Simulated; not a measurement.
## A run on Al2Ru that went wrong

Intended: Al2Ru, PBE, plane waves and PAW. The input:

```yaml
crystal:
  lattice:
    - [0.0, 3.9898374997, 4.3915250777]
    - [2.3524746913, 0.0, 4.3915250777]
    - [2.3524746913, 3.9898374997, 0.0]
  atoms:
    - { symbol: Al, position: [0.07906103, 0.42093897, 0.07906103] }
    - { symbol: Al, position: [0.42093897, 0.07906103, 0.42093897] }
    - { symbol: Al, position: [0.17093897, 0.82906103, 0.17093897] }
    - { symbol: Al, position: [0.82906103, 0.17093897, 0.82906103] }
    - { symbol: Ru, position: [0.75, 0.75, 0.75] }
    - { symbol: Ru, position: [0.5, 0.5, 0.5] }
total_charge: 1
basis:
  ecutwfc: 420
kpoints:
  mp_grid: { grid: [10, 10, 10] }
hamiltonian:
  xc: pbe
scf:
  occupations: { method: fixed }
output:
  forces: true
  stress: true
  eigenvalues: true
```

Command:

```bash
dft run input.yaml --threads 1 --pin off --max-ram 2560MiB --backend cpu --events-out ev --progress --plain --runs-dir out
```

The program printed:

```text
Error: inconsistent input (scf.occupations.method, magnetization): a σ = 0 step fill (method: fixed, or a smearing width below the step floor) cannot realise an odd electron count (43) without a locked total moment — the per-k integer fill puts the same N_el/2 bands in each spin channel …
```

**Question.** What is the cause?
A. Cartesian positions typed as fractional ones
B. A charge on a gapped cell under fixed occupations
C. Lattice vectors in bohr read as angstrom
D. Two atoms' positions swapped
E. One k-point for a metal

**Answer.** B. An odd number of electrons can't fill whole bands in two equal spin channels. The cure is a smearing, or a spin lock.

Mended input, as a difference:

```diff
 scf:
-  occupations: { method: fixed }
+  occupations: { method: gaussian, width: 0.05 }
```

The mended run converges, with no gap, a pressure of 15.20 GPa.

Time of the mended run: 30 s on 1 thread of Intel(R) Xeon(R) Platinum 8259CL CPU @ 2.50GHz (Skylake/Cascade Lake), on a shared host, peak memory 0.61 GiB.